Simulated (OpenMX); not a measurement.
# ZrSe2 (P-3m1) in OpenMX: a series of runs

One crystal, ZrSe2, is run at these levels: PBE; tasks: band structure.

Everything below comes from runs of OpenMX 3.8.5. Logs are shortened: lines on timing, memory, paths and dates and some standing lists are left out, and cuts for length are marked.

**Experimental background.**

“Stress-Tuned Optical Transitions in Layered 1T-MX2 (M= Hf, Zr, Sn; X= S, Se) Crystals”, 2022, arxiv:2210.12074 quotes, for a bulk crystal of ZrSe2: band gap 1.2 eV (indirect).

The runs below are set against these values where they give the same quantity.

## 1. The crystal as given

It takes space group P-3m1 (No. 164, trigonal). Conventional cell: a = 3.798 Å, b = 3.798 Å, c = 6.192 Å, α = 90.00°, β = 90.00°, γ = 120.00°. Around Zr (site symmetry -3m) lie 6 Se at 2.68 Å. Se (site symmetry 3m) is surrounded by 3 Zr at 2.68 Å.

## 2. Band structure, PBE

The input, ZrSe2.dat:

```
System.CurrrentDirectory             ./
System.Name                          ZrSe2
DATA.PATH                            ./DFT_DATA13
level.of.stdout                      1
level.of.fileout                     1
Species.Number                       2
<Definition.of.Atomic.Species
  Zr  Zr7.0-s3p2d2           Zr_PBE13
  Se  Se7.0-s3p2d2           Se_PBE13
Definition.of.Atomic.Species>

Atoms.Number                         3
Atoms.SpeciesAndCoordinates.Unit     FRAC
<Atoms.SpeciesAndCoordinates
    1  Zr    0.0000000000    0.0000000000    0.0000000000   6.000  6.000
    2  Se    0.6666666667    0.3333333333    0.7500000000   3.000  3.000
    3  Se    0.3333333333    0.6666666667    0.2500000000   3.000  3.000
Atoms.SpeciesAndCoordinates>

Atoms.UnitVectors.Unit               Ang
<Atoms.UnitVectors
     3.7980000000    0.0000000000    0.0000000000
    -1.8990000000    3.2891644836    0.0000000000
     0.0000000000    0.0000000000    6.1920000000
Atoms.UnitVectors>

scf.XcType                           GGA-PBE
scf.SpinPolarization                 off
scf.ElectronicTemperature            580.226
scf.energycutoff                     400.0
scf.maxIter                          100
scf.EigenvalueSolver                 band
scf.Kgrid                            9 9 5
scf.Mixing.Type                      rmm-diisk
scf.Init.Mixing.Weight               0.05
scf.Min.Mixing.Weight                0.001
scf.Max.Mixing.Weight                0.3
scf.Mixing.History                   25
scf.Mixing.StartPulay                8
scf.criterion                        1.0e-8
scf.stress.tensor                    on
MD.Type                              nomd
Band.dispersion                      on
Band.Nkpath                          9
<Band.kpath
    9   0.000000  0.000000  0.000000    0.500000  0.000000  0.000000  G M
    5   0.500000  0.000000  0.000000    0.333333  0.333333  0.000000  M K
   10   0.333333  0.333333  0.000000    0.000000  0.000000  0.000000  K G
    5   0.000000  0.000000  0.000000    0.000000  0.000000  0.500000  G A
    9   0.000000  0.000000  0.500000    0.500000  0.000000  0.500000  A L
    5   0.500000  0.000000  0.500000    0.333333  0.333333  0.500000  L H
   10   0.333333  0.333333  0.500000    0.000000  0.000000  0.500000  H A
    5   0.500000  0.000000  0.500000    0.500000  0.000000  0.000000  L M
    5   0.333333  0.333333  0.000000    0.333333  0.333333  0.500000  K H
Band.kpath>
```

Potentials or basis: OpenMX 2013 PBE set, Zr7.0-s3p2d2, Se7.0-s3p2d2, grid cutoff 400 Ry.

Run with:

```console
$ openmx ZrSe2.dat -nt 1 > ZrSe2.std
```

ZrSe2.out:

```text
Required cutoff energy (Ryd) for 3D-grids = 400.0000
      Used cutoff energy (Ryd) for 3D-grids = 408.7435, 408.7435, 405.4737
  Num. of grids of a-, b-, and c-axes = 40, 40, 75

  Num.Grid1.    40
  Num.Grid2.    40
  Num.Grid3.    75

  Cell_Volume =    521.997000537409 (Bohr^3)
  GridVol     =      0.004349975004 (Bohr^3)
  Cell vectors (bohr) of the grid cell (gtv)
    gtv_a =  0.179429482616,  0.000000000000,  0.000000000000
    gtv_b = -0.089714741308,  0.155390490134,  0.000000000000
    gtv_c =  0.000000000000,  0.000000000000,  0.156015777617
    |gtv_a| =  0.179429482616
    |gtv_b| =  0.179429482617
    |gtv_c| =  0.156015777617

***********************************************************

***********************************************************
                  SCF history at MD= 1
***********************************************************

   SCF=   1  NormRD=  1.000000000000  Uele= -17.215300852130
   SCF=   2  NormRD=  1.102523329804  Uele= -17.276892842963
   SCF=   3  NormRD=  1.052018222468  Uele= -17.290579183370
   SCF=   4  NormRD=  0.538684408925  Uele= -17.437575962475
   SCF=   5  NormRD=  0.326458841907  Uele= -17.483792962368
   SCF=   6  NormRD=  0.227693085846  Uele= -17.480111863698
   SCF=   7  NormRD=  0.161855691593  Uele= -17.473842658267
   SCF=   8  NormRD=  0.116038112911  Uele= -17.469212025640
   SCF=   9  NormRD=  0.008417961482  Uele= -17.460787704540
   SCF=  10  NormRD=  0.015713818734  Uele= -17.452015820375
   SCF=  11  NormRD=  0.001109672626  Uele= -17.456691847007
   SCF=  12  NormRD=  0.000083520627  Uele= -17.456516952435
   SCF=  13  NormRD=  0.000012164696  Uele= -17.456483829240
   SCF=  14  NormRD=  0.000000438908  Uele= -17.456486990138
   SCF=  15  NormRD=  0.000000215124  Uele= -17.456486889523
   SCF=  16  NormRD=  0.000000018251  Uele= -17.456486880025

***********************************************************
        Total energy (Hartree) at MD = 1
***********************************************************

  Uele.        -17.456486880025

  Ukin.         20.697373418303
  UH0.        -684.103363122737
  UH1.           0.015096479331
  Una.         -36.567280349905
  Unl.          12.424083509251
  Uxc0.         -6.619150403987
  Uxc1.         -6.619150403987
  Ucore.       632.239620332873
  Uhub.          0.000000000000
  Ucs.           0.000000000000
  Uzs.           0.000000000000
  Uzo.           0.000000000000
  Uef.           0.000000000000
  UvdW           0.000000000000
  Utot.        -68.532770540858

  Note:
[... 19 lines left out ...]
  (see also PRB 72, 045121(2005) for the energy contributions)

  Chemical potential (Hartree)      -0.193372158620

***********************************************************
           Eigenvalues (Hartree) of SCF KS-eq.
***********************************************************

   Chemical Potential (Hatree) =  -0.19337215861981
   Number of States            =  24.00000000000005
   Eigenvalues
              Up-spin           Down-spin

   kloop=0
   k1=  -0.44444 k2=  -0.44445 k3=  -0.40000

    1   -2.01912780002884  -2.01912780002884
    2   -1.21800467586834  -1.21800467586834
    3   -1.21398006745270  -1.21398006745270
    4   -1.21362001423774  -1.21362001423774
    5   -0.65125386501105  -0.65125386501105
    6   -0.63673071179004  -0.63673071179004
[... 10 lines left out ...]
   17    0.00162102891509   0.00162102891509
   18    0.01709315472353   0.01709315472353
   [... 39 higher levels ...]

   kloop=1
   k1=  -0.44444 k2=  -0.44445 k3=  -0.20000

    1   -2.01912878438688  -2.01912878438688
    2   -1.21800552049161  -1.21800552049161
    3   -1.21397918338261  -1.21397918338261
    4   -1.21361820681844  -1.21361820681844
    5   -0.64971029689651  -0.64971029689651
    6   -0.63859051994117  -0.63859051994117
[... 10 lines left out ...]
   17   -0.01522497497419  -0.01522497497419
   18    0.03811803633181   0.03811803633181
   [... 39 higher levels ...]

   [... 200 further k-points ...]

   kloop=202
   k1=   0.00000 k2=  -0.00000 k3=   0.00000

    1   -2.01965170557715  -2.01965170557715
    2   -1.21559737072735  -1.21559737072735
    3   -1.21175747980015  -1.21175747980015
    4   -1.21172602047921  -1.21172602047921
    5   -0.68636151609583  -0.68636151609583
    6   -0.63960592275704  -0.63960592275704
[... 10 lines left out ...]
   17   -0.04240804052748  -0.04240804052748
   18   -0.00585096597830  -0.00585096597830
   [... 39 higher levels ...]

***********************************************************
                   Mulliken populations
***********************************************************

  Total spin moment (muB)   0.000000000

                    Up spin      Down spin     Sum           Diff
      1   Zr      5.617518040  5.617518040  11.235036081   0.000000000
      2   Se      3.191240980  3.191240980   6.382481960   0.000000000
      3   Se      3.191240980  3.191240980   6.382481960   0.000000000

 Sum of MulP: up   =    12.00000 down          =    12.00000
              total=    24.00000 ideal(neutral)=    24.00000

  Decomposed Mulliken populations

    1   Zr          Up spin      Down spin     Sum           Diff
            multiple
  s           0    0.997569849  0.997569849   1.995139698   0.000000000
   sum over m      0.997569849  0.997569849   1.995139698   0.000000000
  s           1    0.181690540  0.181690540   0.363381079   0.000000000
   sum over m      0.181690540  0.181690540   0.363381079   0.000000000
  s           2    0.000562082  0.000562082   0.001124164   0.000000000
   sum over m      0.000562082  0.000562082   0.001124164   0.000000000
   sum over m+mul  1.179822470  1.179822470   2.359644941   0.000000000
  px          0    0.993804897  0.993804897   1.987609794   0.000000000
  py          0    0.993819313  0.993819313   1.987638627   0.000000000
  pz          0    0.994009179  0.994009179   1.988018358   0.000000000
   sum over m      2.981633389  2.981633389   5.963266779   0.000000000
  px          1    0.098659808  0.098659808   0.197319616   0.000000000
  py          1    0.098706751  0.098706751   0.197413503   0.000000000
  pz          1    0.103296030  0.103296030   0.206592060   0.000000000
   sum over m      0.300662589  0.300662589   0.601325179   0.000000000
   sum over m+mul  3.282295979  3.282295979   6.564591957   0.000000000
  d3z^2-r^2   0    0.166826819  0.166826819   0.333653639   0.000000000
  dx^2-y^2    0    0.231873930  0.231873930   0.463747859   0.000000000
  dxy         0    0.232312530  0.232312530   0.464625060   0.000000000
  dxz         0    0.281215760  0.281215760   0.562431521   0.000000000
  dyz         0    0.281205449  0.281205449   0.562410898   0.000000000
   sum over m      1.193434489  1.193434489   2.386868977   0.000000000
  d3z^2-r^2   1   -0.011802305 -0.011802305  -0.023604610   0.000000000
  dx^2-y^2    1   -0.008410126 -0.008410126  -0.016820251   0.000000000
  dxy         1   -0.008413503 -0.008413503  -0.016827006   0.000000000
  dxz         1   -0.004705864 -0.004705864  -0.009411728   0.000000000
  dyz         1   -0.004703099 -0.004703099  -0.009406198   0.000000000
   sum over m     -0.038034897 -0.038034897  -0.076069795   0.000000000
   sum over m+mul  1.155399591  1.155399591   2.310799183   0.000000000

    2   Se          Up spin      Down spin     Sum           Diff
            multiple
  s           0    0.964618677  0.964618677   1.929237353   0.000000000
   sum over m      0.964618677  0.964618677   1.929237353   0.000000000
  s           1    0.007608183  0.007608183   0.015216366   0.000000000
   sum over m      0.007608183  0.007608183   0.015216366   0.000000000
  s           2    0.000104843  0.000104843   0.000209686   0.000000000
   sum over m      0.000104843  0.000104843   0.000209686   0.000000000
   sum over m+mul  0.972331703  0.972331703   1.944663406   0.000000000
  px          0    0.711862740  0.711862740   1.423725480   0.000000000
  py          0    0.711894278  0.711894278   1.423788557   0.000000000
  pz          0    0.726864524  0.726864524   1.453729047   0.000000000
   sum over m      2.150621542  2.150621542   4.301243084   0.000000000
  px          1    0.004610038  0.004610038   0.009220077   0.000000000
  py          1    0.004600936  0.004600936   0.009201872   0.000000000
  pz          1    0.006877246  0.006877246   0.013754493   0.000000000
   sum over m      0.016088221  0.016088221   0.032176442   0.000000000
   sum over m+mul  2.166709763  2.166709763   4.333419526   0.000000000
  d3z^2-r^2   0    0.013081643  0.013081643   0.026163287   0.000000000
  dx^2-y^2    0    0.009083995  0.009083995   0.018167990   0.000000000
  dxy         0    0.009096324  0.009096324   0.018192647   0.000000000
  dxz         0    0.011208254  0.011208254   0.022416509   0.000000000
  dyz         0    0.011202355  0.011202355   0.022404711   0.000000000
   sum over m      0.053672572  0.053672572   0.107345144   0.000000000
  d3z^2-r^2   1   -0.000152086 -0.000152086  -0.000304173   0.000000000
  dx^2-y^2    1   -0.002187308 -0.002187308  -0.004374616   0.000000000
  dxy         1   -0.002183181 -0.002183181  -0.004366361   0.000000000
  dxz         1    0.001522834  0.001522834   0.003045668   0.000000000
  dyz         1    0.001526683  0.001526683   0.003053365   0.000000000
   sum over m     -0.001473058 -0.001473058  -0.002946117   0.000000000
   sum over m+mul  0.052199514  0.052199514   0.104399027   0.000000000

    3   Se          Up spin      Down spin     Sum           Diff
            multiple
  s           0    0.964618677  0.964618677   1.929237353   0.000000000
   sum over m      0.964618677  0.964618677   1.929237353   0.000000000
  s           1    0.007608183  0.007608183   0.015216366   0.000000000
   sum over m      0.007608183  0.007608183   0.015216366   0.000000000
  s           2    0.000104843  0.000104843   0.000209686   0.000000000
   sum over m      0.000104843  0.000104843   0.000209686   0.000000000
   sum over m+mul  0.972331703  0.972331703   1.944663406   0.000000000
  px          0    0.711862740  0.711862740   1.423725480   0.000000000
  py          0    0.711894278  0.711894278   1.423788557   0.000000000
  pz          0    0.726864524  0.726864524   1.453729047   0.000000000
   sum over m      2.150621542  2.150621542   4.301243084   0.000000000
  px          1    0.004610038  0.004610038   0.009220077   0.000000000
  py          1    0.004600936  0.004600936   0.009201872   0.000000000
  pz          1    0.006877246  0.006877246   0.013754493   0.000000000
   sum over m      0.016088221  0.016088221   0.032176442   0.000000000
   sum over m+mul  2.166709763  2.166709763   4.333419526   0.000000000
  d3z^2-r^2   0    0.013081643  0.013081643   0.026163287   0.000000000
  dx^2-y^2    0    0.009083995  0.009083995   0.018167990   0.000000000
  dxy         0    0.009096324  0.009096324   0.018192647   0.000000000
  dxz         0    0.011208254  0.011208254   0.022416509   0.000000000
  dyz         0    0.011202355  0.011202355   0.022404711   0.000000000
   sum over m      0.053672572  0.053672572   0.107345144   0.000000000
  d3z^2-r^2   1   -0.000152086 -0.000152086  -0.000304173   0.000000000
  dx^2-y^2    1   -0.002187308 -0.002187308  -0.004374616   0.000000000
  dxy         1   -0.002183181 -0.002183181  -0.004366361   0.000000000
  dxz         1    0.001522834  0.001522834   0.003045668   0.000000000
  dyz         1    0.001526683  0.001526683   0.003053365   0.000000000
   sum over m     -0.001473058 -0.001473058  -0.002946117   0.000000000
   sum over m+mul  0.052199514  0.052199514   0.104399027   0.000000000

***********************************************************
       xyz-coordinates (Ang) and forces (Hartree/Bohr)
***********************************************************

<coordinates.forces
  3
    1    Zr     0.00000   0.00000   0.00000   0.000000000043  0.000000000000  0.000000000001
    2    Se     1.89900   1.09639   4.64400  -0.000065013667  0.000070617980 -0.012211751175
    3    Se    -0.00000   2.19278   1.54800   0.000065013625 -0.000070617980  0.012211751175
coordinates.forces>

***********************************************************
       Fractional coordinates of the final structure
***********************************************************

     1     Zr     0.00000000000000   0.00000000000000   0.00000000000000
     2     Se     0.66666666670000   0.33333333330000   0.75000000000000
     3     Se     0.33333333330000   0.66666666670000   0.25000000000000
```

It took 1.7 min on 1 thread of AMD EPYC 7R43 (Zen 3), shared host; peak memory 0.84 GiB.

What came out:

```yaml
Free_energy: -1864.8726 eV
Pressure: 3.2 GPa
Largest_force: 0.628 eV/Å
Band_gap_on_the_k_mesh: 0.27 eV, indirect (least direct gap 0.90 eV)
Band_gap_along_the_path: 0.24 eV, indirect (least direct gap 0.90 eV)
Mulliken_charges: Zr +0.76; Se -0.38 e
```

Forces on the atoms (eV/Å):
```
Zr   0.000  0.000  0.000
Se  -0.003  0.004 -0.628
Se   0.003 -0.004  0.628
```

Levels at the corners of the path, in eV from the valence-band top:
```tsv
point	band 8	band 9	band 10	band 11	band 12	band 13	band 14	band 15	band 16	band 17
Γ	-2.86	-2.85	-0.08	-0.08	0.00	0.90	0.91	1.46	4.22	4.22
M	-3.03	-2.78	-2.63	-2.19	-1.43	0.43	2.37	2.72	4.83	4.97
K	-3.67	-3.67	-2.40	-2.40	-1.85	1.58	2.48	2.49	4.05	4.05
Γ	-2.86	-2.85	-0.08	-0.08	0.00	0.90	0.91	1.46	4.22	4.22
A	-2.81	-2.81	-2.05	-0.25	-0.25	0.87	0.88	1.83	4.63	4.64
L	-3.69	-2.80	-2.63	-1.13	-1.04	0.24	2.36	2.70	4.40	5.30
H	-3.83	-3.46	-2.47	-2.09	-2.09	1.64	2.10	2.10	4.85	4.86
A|L	-2.81	-2.81	-2.05	-0.25	-0.25	0.87	0.88	1.83	4.63	4.64
M|K	-3.03	-2.78	-2.63	-2.19	-1.43	0.43	2.37	2.72	4.83	4.97
H	-3.83	-3.46	-2.47	-2.09	-2.09	1.64	2.10	2.10	4.85	4.86
```

Caveat: Mulliken charges move with the basis; this functional lacks dispersion, which binds the layers, so the pressure and a relaxed spacing across them are unreliable; the basis of atomic orbitals isn't converged, which shifts pressures, moduli and gaps.

(Part 1 of 2 ends here.)
